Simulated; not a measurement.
Take a crystal in which Zn has been replaced by Cu on all its sites, with the cell rescaled by a rough guess (in some cases also distorted within its space group) and nothing relaxed:

```
Cu Se
1.0
     4.29087    0.00000    0.00000
     0.00000    4.29087    0.00000
     0.00000    0.00000    6.34104
Cu Se
2 2
Direct
  0.00000 0.00000 0.00000
  0.50000 0.50000 0.00000
  0.00000 0.50000 0.24628
  0.50000 0.00000 0.75372
```

The calculation used an electronic-structure code, DFT PBEsol, scalar-relativistic, plane waves, PAW.

Plane waves to 420 eV, a k mesh through Γ of 10×10×8 on the computed 4-atom cell and Gaussian smearing (0.10 eV); no spin polarisation.

Q: What pressure does the cell carry?

A: The pressure is -11.2 GPa (positive in compression), so the cell would contract.

Q: Is it a metal on this mesh?

A: Yes, a band crosses the Fermi level.

Q: What is its energy against the elements in their standard states?

A: +0.354 eV/atom at this unrelaxed geometry, with the elements in the same functional.

The cell holds layers, and where no dispersion correction was added their binding is poorly described.

Time and hardware: 3 timed runs behind this took 1.9 to 48 s of wall time each, on 1 to 4 threads (processor not recorded). For example: PBEsol single point, 48 s on one thread. The program was a development build.
